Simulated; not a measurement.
**CaZn2Sb2, a database entry at a rescaled volume**

```yaml
crystal:
  lattice:
    - [4.48243, 0.00000, 0.00000]
    - [-2.24121, 3.88190, 0.00000]
    - [0.00000, 0.00000, 7.53362]
  atoms:
    - { symbol: Zn, position: [0.33330, 0.66670, 0.63070] }
    - { symbol: Zn, position: [0.66670, 0.33330, 0.36930] }
    - { symbol: Ca, position: [0.00000, 0.00000, 0.00000] }
    - { symbol: Sb, position: [0.33330, 0.66670, 0.25710] }
    - { symbol: Sb, position: [0.66670, 0.33330, 0.74290] }
```

Level: PBE, no spin polarisation; 420 eV; 9×9×5 Γ-centred mesh; fermi-dirac occupations (width 0.1 eV); the program, fixed geometry.

- Charges: Bader charges in e: Ca +1.37, Zn +0.31, Sb -1.00. In the mean Ca gives up most and Sb takes most.
- Stress: The pressure is -0.2 GPa (compression positive), so with the atoms held at these fractions the cell is close to zero pressure.
- Formation energy: -0.45 eV an atom against the elements' usual phases (free molecules for gases, crystals otherwise, with no correction for O₂ or N₂), so it is bound against them; other compounds may still compete. Relaxing would lower it.
- At the Fermi level: It is a metal, with about 0.12 states/eV a cell as the mean within 0.25 eV of the Fermi level, mostly Sb p (76 %) and Zn s (12 %).
- Forces: Nearly at rest: the largest force is 0.022 eV/Å.

Origin: a database entry at a rescaled volume.

Run time: the run behind this (5 atoms in its input) took 74 s of wall time on one thread of Arm Neoverse V1, with a peak memory of 0.65 GiB. The command was `dft run input.yaml --threads 1 --pin off --max-ram 2560MiB --backend cpu --events-out ev --progress --plain --runs-dir out`. The host was shared, and the program was a development build.
